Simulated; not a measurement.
# GaSe (R3m): single point with PBE

Aim: the single point of GaSe with PBE.

Program: an electronic-structure code. These are calculated values, not measurements. Logs are shortened: lines on timing, memory, paths and dates and some standing lists are left out, and cuts for length are marked.

## Step 1: The crystal as given

It takes space group R3m (No. 160, trigonal). Conventional cell: a = 3.774 Å, b = 3.774 Å, c = 26.114 Å, α = 90.00°, β = 90.00°, γ = 120.00°. Se (site symmetry 3m) has 3 Ga at 2.47 Å as nearest neighbours. Around Se (site symmetry 3m) lie 3 Ga at 2.47 Å. Around Ga (site symmetry 3m) lie 1 Ga at 2.44 Å and 3 Se at 2.47 Å. Ga (site symmetry 3m) has 1 Ga at 2.44 Å and 3 Se at 2.47 Å as nearest neighbours.

Measurements of this composition are mostly on another form, of space group No. 187.

## Step 2: Single point, PBE

File input.yaml:

```yaml
crystal:
  lattice:
    - [1.8870902652, 1.0895120726, 8.7046986292]
    - [-1.8870902652, 1.0895120726, 8.7046986292]
    - [0.0, -2.1790241452, 8.7046986292]
  atoms:
    - { symbol: Se, position: [0.57597467, 0.57597467, 0.57597467] }
    - { symbol: Se, position: [0.75767237, 0.75767237, 0.75767237] }
    - { symbol: Ga, position: [0.95353952, 0.95353952, 0.95353952] }
    - { symbol: Ga, position: [0.04681344, 0.04681344, 0.04681344] }
kpoints:
  mp_grid: { grid: [5, 5, 5] }
scf:
  occupations: { method: fermi_dirac, width: 0.03 }
hamiltonian:
  xc: pbe
  pseudopotentials: { kind: all_electron, lapw: { basis_error: 0.002 } }
output:
  forces: true
  stress: true
  eigenvalues: true
```

Potentials or basis: all-electron LAPW, scalar-relativistic.

Command:

```bash
$ dft run input.yaml --threads 2 --pin off --max-ram 6144MiB --backend cpu --events-out ev --progress --plain --runs-dir out
```

The program printed:

```text
Warning: RAYON_NUM_THREADS=2 ignored (pool sized by the plan → 2); use --threads N
LAPW: plane waves up to 8.893 Å⁻¹, error target 2.0e-3 eV per atom; small_component_spin mean_spin; Ga in spheres of 1.218 Å, 21 of its electrons in bands, Dirac shells []; Se in spheres of 1.218 Å, 24 of its electrons in bands, Dirac shells [] (how accurate: hamiltonian.pseudopotentials.lapw.basis_error, Limitations)
Engine: dft, aarch64-unknown-linux-gnu
Pseudopotentials: kind: all_electron
Pseudopotential: Se, LAPW, valence charge 24, lapw/all_electron/scalar/gaussian/Se, Koelling and Harmon's equation, gaussian nucleus
Pseudopotential: Ga, LAPW, valence charge 21, lapw/all_electron/scalar/gaussian/Ga, Koelling and Harmon's equation, gaussian nucleus
Functional definition: PBE
  parameter kappa = 0.804
  parameter beta = 0.06672455060314922
  exchange = pbe_x(kappa = kappa, mu = beta*pi^2/3)
  correlation = pbe_c(beta = beta)
Crystal: 4 atoms, lattice volume = 107.382 Å³
Basis set: ecut = 301.3258029369328 eV, 1291 PW (Γ), FFT grids on a1−a3, a2−a3, a3, exchange–correlation at level 2
Bands: 54, of which v1, the nominal top of the filled ones, is band 45 counted from 1 (44 counted from 0)
Symmetry: 6 space group operations
Space group: R3m (ITA 160), of the structure as read, at distance tolerance 4.8e-5 Å
k-points: 19 of 125 (time reversal used)
Non-local potential: Se, projectors of the file, none
Non-local potential: Ga, projectors of the file, none
Initial density: superposition of atomic densities (chi_scale 0.1, normalization cell, long waves 73 % of neutral atoms (reshape's long-wave potential 1.73 eV rms, cloud 2.42 Å wide))
Initial wavefunctions: plane waves of lowest kinetic energy (no species holds an atomic orbital)
Functional: x = pbe(κ = 0.804, μ = 0.2195149727645171), c = pbe(β = 0.06672455060314922)
iter 1 solved again at ethr=1.05e-3 eV; its pass at ethr=1.00e-1 eV (dr2=9.42e-1 eV) is discarded
SCF iter   1: F=—  HF=-238053.612140 eV  |F-HF|=—  |Δ(HF+E_count)|=         —  Δρ=2.59e-2  dr2=9.44e-1  ethr=1.05e-3  ⟨swp⟩=2.0  Hψ=6370  notcnv=0
preconditioner: auto → Resta (q_TF=auto, 2.649 Å⁻¹)  ε∞=3.0  [insulator: Δε(μ)=1.687 eV  Ē_g=15.511 eV  σ=0.030 eV  W_gap=1.00  n_scr=36 (ndim 8)  ℏωp=22.1 eV  f_vac=0.219  D(μ)=0.00/eV (n_scr^D=0)  ε∞_Penn≈3.0]
SCF iter   2: F=—  HF=-238053.389476 eV  |F-HF|=—  |Δ(HF+E_count)|=   2.23e-1  Δρ=1.38e-2  dr2=2.86e-1  ethr=1.05e-3  ⟨swp⟩=2.0  Hψ=3133  notcnv=0
SCF iter   3: F=—  HF=-238053.358417 eV  |F-HF|=—  |Δ(HF+E_count)|=   3.11e-2  Δρ=6.59e-3  dr2=6.95e-2  ethr=3.18e-4  ⟨swp⟩=3.0  Hψ=3163  notcnv=0
SCF iter   4: F=—  HF=-238053.343758 eV  |F-HF|=—  |Δ(HF+E_count)|=         —  Δρ=1.91e-3  dr2=7.23e-3  ethr=7.72e-5  ⟨swp⟩=2.0  Hψ=3123  notcnv=0
the basis was enlarged: its passes take 269.7 KiB over the memory plan, 2 of 2 planned eigensolver slots
iter 5 solved again at ethr=7.61e-7 eV; its pass at ethr=8.04e-6 eV (dr2=6.85e-4 eV) is discarded
SCF iter   5: F=—  HF=-238053.344848 eV  |F-HF|=—  |Δ(HF+E_count)|=   1.09e-3  Δρ=6.10e-4  dr2=6.85e-4  ethr=7.61e-7  ⟨swp⟩=2.0  Hψ=5197  notcnv=0
SCF iter   6: F=—  HF=-238053.345335 eV  |F-HF|=—  |Δ(HF+E_count)|=   4.87e-4  Δρ=3.06e-4  dr2=1.34e-4  ethr=7.61e-7  ⟨swp⟩=3.0  Hψ=3069  notcnv=0
SCF iter   7: F=—  HF=-238053.345561 eV  |F-HF|=—  |Δ(HF+E_count)|=   2.26e-4  Δρ=1.11e-4  dr2=1.74e-5  ethr=1.49e-7  ⟨swp⟩=3.0  Hψ=3091  notcnv=0
SCF iter   8: F=—  HF=-238053.345594 eV  |F-HF|=—  |Δ(HF+E_count)|=   3.30e-5  Δρ=3.23e-5  dr2=1.69e-6  ethr=1.93e-8  ⟨swp⟩=3.0  Hψ=3093  notcnv=0
SCF iter   9: F=—  HF=-238053.345600 eV  |F-HF|=—  |Δ(HF+E_count)|=   5.93e-6  Δρ=1.09e-5  dr2=2.21e-7  ethr=1.87e-9  ⟨swp⟩=3.0  Hψ=3119  notcnv=0
SCF iter  10: F=-238053.345600 eV  HF=-238053.345600 eV  |F-HF|=1.62e-7  |Δ(HF+E_count)|=   1.54e-7  Δρ=5.51e-6  dr2=4.52e-8  ethr=2.45e-10  ⟨swp⟩=3.0  Hψ=3060  notcnv=0
SCF 1 converged in 10 iterations: F = -238053.345600 eV  dr2 = 4.52e-8
SCF converged after 10 iterations
Free energy (F): -238053.345600 eV
Harris-Foulkes:  -238053.345600 eV  (|F-HF|=1.62e-7)
Internal energy: -238053.345600 eV  (E = F + TS)
E sigma→0 (E₀):  -238053.345600 eV
Fermi energy:    7.552229 eV
--- Per-component energies (eV) ---
  E_band       = -5014.571112
  E_kinetic    = 243271.432669
  E_xc         = -8911.205234
  E_electrostatic = -472413.573035  (all electrons and nuclei)
  E_smearing   = -0.000000  (= −TS)
  E_closure    = 0.000000  (closes the sum)
  E_atoms      = -238038.233133  (free atoms, spherical and without spin; not in F)
  Σ components = -238053.345600   (vs F -238053.345600, Δ=0.00e0)
  Basis errors (estimates in eV, not in F): energy 7.1e-4 per atom: plane waves 6.3e-4 (3.8e-4 summed), levels above the bands 7.4e-121, relativity 1.3e-7, radial functions 7.9e-5, core shells 2.5e-9; eigenvalues (radial functions only) 1.4e-6; not estimated: angular momenta, meshes, grids; target (lapw.basis_error) 2.0e-3; muffin-tin radii Ga 1.218 Å, Se 1.218 Å
--- Forces (eV/Å), atoms counted from 1 ---
  atom   1  Se     0.00000000     0.00000000    -0.26415181
  atom   2  Se     0.00000000     0.00000000     0.27143115
  atom   3  Ga     0.00000000    -0.00000000     0.05432499
  atom   4  Ga     0.00000000    -0.00000000    -0.06161309
  max |Σ_I F_I| component: 8.77e-6 eV/Å
--- Stress (GPa, compression-positive) ---
        2.076347       0.000000      -0.000000
        0.000000       2.076347      -0.000000
       -0.000000      -0.000000       1.849908
  P = ⅓ Tr σ = 2.0009 GPa (20.009 kbar)
--- Band table (eV; the first three rows and the last of 19) ---
  k-point 0: bands = ["-200.7332", "-200.7307", "-140.2160", "-140.2160", "-140.2133", "-140.2133", "-140.1673", "-140.1651", "-136.5553", "-136.5528", "-87.3054", "-87.3054", "-87.3030", "-87.3030", "-87.2574", "-87.2413", "-40.4423", "-40.4423", "-40.4396", "-40.4396", "-40.4026", "-40.4026", "-40.4002", "-40.4002", "-40.3885", "-40.3862", "-7.8991", "-7.7684", "-7.7684", "-7.7060", "-7.7060", "-7.7044", "-7.7044", "-7.5572", "-7.5507", "-7.5507", "-6.8830", "-6.6006", "0.3471", "3.3924", "5.8714", "5.8714", "5.9814", "5.9814", "6.0009", "8.8177", "9.4367", "11.2251", "11.2251", "12.6214", "12.6214", "13.5584", "13.8038", "15.9089"]
  k-point 1: bands = ["-200.7332", "-200.7307", "-140.2160", "-140.2160", "-140.2133", "-140.2133", "-140.1673", "-140.1651", "-136.5553", "-136.5528", "-87.3054", "-87.3054", "-87.3030", "-87.3030", "-87.2574", "-87.2413", "-40.4423", "-40.4421", "-40.4395", "-40.4393", "-40.4027", "-40.4026", "-40.4002", "-40.4002", "-40.3884", "-40.3860", "-7.9099", "-7.8402", "-7.7981", "-7.7654", "-7.7123", "-7.6948", "-7.6897", "-7.5902", "-7.5532", "-7.4787", "-6.4553", "-6.2208", "0.5040", "2.8291", "3.8564", "4.6844", "5.3208", "5.4846", "6.2698", "9.5111", "9.7593", "11.4420", "11.7703", "12.0681", "13.4666", "13.6350", "14.0942", "15.2821"]
  k-point 2: bands = ["-200.7332", "-200.7307", "-140.2160", "-140.2160", "-140.2133", "-140.2133", "-140.1673", "-140.1651", "-136.5553", "-136.5528", "-87.3055", "-87.3054", "-87.3030", "-87.3030", "-87.2574", "-87.2413", "-40.4423", "-40.4417", "-40.4395", "-40.4389", "-40.4028", "-40.4026", "-40.4004", "-40.4002", "-40.3882", "-40.3858", "-7.9698", "-7.8861", "-7.8591", "-7.7650", "-7.7234", "-7.6723", "-7.6649", "-7.6006", "-7.5576", "-7.4393", "-5.6389", "-5.4901", "-0.0338", "1.0313", "3.1813", "4.6470", "4.7839", "4.8576", "5.4994", "8.7277", "9.0701", "11.1107", "11.2445", "11.9659", "13.6594", "14.4029", "15.3546", "15.6675"]
  k-point 18: bands = ["-200.7332", "-200.7307", "-140.2160", "-140.2160", "-140.2133", "-140.2133", "-140.1673", "-140.1651", "-136.5553", "-136.5528", "-87.3055", "-87.3054", "-87.3030", "-87.3030", "-87.2574", "-87.2413", "-40.4423", "-40.4421", "-40.4395", "-40.4393", "-40.4027", "-40.4026", "-40.4002", "-40.4002", "-40.3884", "-40.3860", "-7.9091", "-7.8391", "-7.8000", "-7.7654", "-7.7123", "-7.6948", "-7.6897", "-7.5907", "-7.5532", "-7.4787", "-6.4172", "-6.2627", "0.5795", "2.7470", "4.0087", "4.2405", "5.2966", "5.5118", "6.6833", "9.5720", "9.7152", "11.5613", "11.7368", "11.8803", "13.5956", "13.6771", "14.3965", "14.6546"]
```

It took 36 s on 2 threads of Arm Neoverse V1, shared host; peak memory 0.45 GiB.

What came out:

* Free energy: -238053.3456 eV
* Pressure: 2.0 GPa
* Largest force: 0.271 eV/Å
* Band gap on the k mesh: 1.53 eV, direct

Forces in eV/Å, atoms in the order of the input:
```
Se   0.000  0.000 -0.264
Se   0.000  0.000  0.271
Ga   0.000  0.000  0.054
Ga   0.000  0.000 -0.062
```

Caveat: an odd mesh through Γ misses points on the zone boundary, where band edges often lie.
